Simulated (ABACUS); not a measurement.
ZrRu under changes of volume

One of the cells (17.212 Å³/atom); the others are scaled copies at fixed shape and fractional positions:

```
Ru Zr
1.0
     3.25300    0.00000    0.00000
     0.00000    3.25300    0.00000
     0.00000    0.00000    3.25300
Ru Zr
1 1
Direct
  0.00000 0.00000 0.00000
  0.50000 0.50000 0.50000
```

```yaml
Program: ABACUS 3.10.1
Functional: PBE
Potentials_or_basis: PseudoDojo NC SR 0.4.1 PBE standard
Cutoff: 1143 eV
Density_cutoff: 4572 eV
Basis: plane waves
k_mesh: 8 × 8 × 8
Occupations: fermi-dirac, width 0.05 eV
Spin: no spin polarisation
```

| volume (Å³/atom) | energy over the lowest point (meV/atom) | pressure (GPa) |
| --- | --- | --- |
| 16.179 | 61.40 | 16.5 |
| 16.523 | 31.63 | 11.4 |
| 16.867 | 12.14 | 6.9 |
| 17.212 | 1.90 | 2.8 |
| 17.556 | 0.00 | -0.9 |
| 17.900 | 5.59 | -4.2 |
| 18.244 | ? | ? |

Q: What does the run at 18.244 Å³/atom give?

A: Energy over the lowest point 17.87 meV/atom; pressure -7.1 GPa.

Worked out: A Birch-Murnaghan fit of order 3 (a polynomial in V^(-2/3)) to the other rows has its minimum at 17.47 Å³/atom with B0 = V·E''(V) = 182 GPa and B' = 4.4. It gives 17.91 meV/atom at 18.244 Å³/atom, against the run's 17.87, and -dE/dV = -7.2 GPa, against -7.1.

Energies are extrapolated to zero smearing.

Run times: 7 timed runs behind this (PBE equation of state; inputs of 2 atoms) took 13 to 16 s of wall time each (median 13 s), on 4 MPI ranks of Intel Xeon Platinum 8175M (Skylake/Cascade Lake). Launch command: `OMP_NUM_THREADS=1 mpirun -np 4 abacus > log`. The hosts were shared, so the times are rough.
